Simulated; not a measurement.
# SiGe: a tetragonal deformation path

An exercise on one series of results from a longer session: the logs are not shown, and one member is left open.

Computed with an electronic-structure code (DFT PBEsol, scalar-relativistic, plane waves, PAW, unless a step's input says otherwise).

**The structure to begin with**

Symmetry: F-43m, No. 216, cubic system. The conventional cell has a = 5.543 Å, b = 5.543 Å, c = 5.543 Å, α = 90.00°, β = 90.00°, γ = 90.00°. Si (site symmetry -43m) has 4 Ge at 2.40 Å as nearest neighbours. Ge (site symmetry -43m) has 4 Si at 2.40 Å as nearest neighbours.

Structure file:

```cif
data_structure
_symmetry_space_group_name_H-M 'P 1'
_symmetry_Int_Tables_number 1
_cell_length_a 3.9194
_cell_length_b 3.9194
_cell_length_c 3.9194
_cell_angle_alpha 60.000
_cell_angle_beta 60.000
_cell_angle_gamma 60.000
_cell_volume 42.58
loop_
_atom_site_label
_atom_site_type_symbol
_atom_site_fract_x
_atom_site_fract_y
_atom_site_fract_z
_atom_site_occupancy
Si1 Si 0.00000 0.00000 0.00000 1
Ge1 Ge 0.75000 0.75000 0.75000 1
```

The structure comes from the Materials Project (structure only).

The first run:

Input file input.yaml:

```yaml
crystal:
  lattice:
    - [0.0, 2.77146216, 2.77146216]
    - [2.77146216, 0.0, 2.77146216]
    - [2.77146216, 2.77146216, 0.0]
  atoms:
    - { symbol: Si, position: [0.0, 0.0, 0.0] }
    - { symbol: Ge, position: [0.75, 0.75, 0.75] }
basis:
  ecutwfc: 420
kpoints:
  mp_grid: { grid: [6, 6, 6] }
hamiltonian:
  xc: pbesol
scf:
  occupations: { method: gaussian, width: 0.1 }
output:
  forces: true
  stress: true
  eigenvalues: true
```

Steps of the session up to this table: Quick check of gap, pressure and forces; The undisturbed cell; At ρ = 0.707; At ρ = 1.414; ρ = 0.850; ρ = 1.200; ρ = 0.780; Point ρ = 1.300; ρ = 0.920; Point ρ = 1.100; Point ρ = 0.650; ρ = 1.500.

One of the session's tables, all rows but one given; the rest of the session is left out.

The scan, with free energies counted from the undisturbed cell:

| ρ | ΔE (meV/atom) | pressure (GPa) |
| --- | --- | --- |
| 0.650 | 309.1 | -5.0 |
| 0.707 | 236.9 | -3.5 |
| 0.780 | 148.4 | -2.0 |
| 0.850 | 75.8 | -0.9 |
| 0.920 | 23.4 | -0.3 |
| 1.000 | 0.0 | -0.1 |
| 1.100 | 38.1 | -0.3 |
| 1.200 | ? | ? |
| 1.300 | 300.8 | -0.7 |
| 1.414 | 463.5 | -1.1 |
| 1.500 | 544.8 | -2.0 |

Q: Estimate the row for ρ = 1.200 from the others.

Worked estimate for «ΔE (meV/atom)». A straight line through the neighbours (1.100, 38.1) and (1.300, 300.8) gives 38.1 + (300.8 − 38.1) × (1.200 − 1.100) / (1.300 − 1.100) = 169.4; a parabola fitted to 4 rows on both sides gives 154.1.

As computed: ΔE (meV/atom): 146.4; pressure (GPa): -0.5. In «ΔE (meV/atom)» the line misses by +23.0 and the parabola by +7.7.

Cost: 12 of the runs behind this (PBEsol single point; inputs of 2 atoms) took 0.31 to 8.8 s of wall time each (median 7.9 s), on 1 to 4 threads of Intel Xeon 6975P-C (Granite Rapids), where recorded. Some hosts were shared with other jobs. The program was a development build.
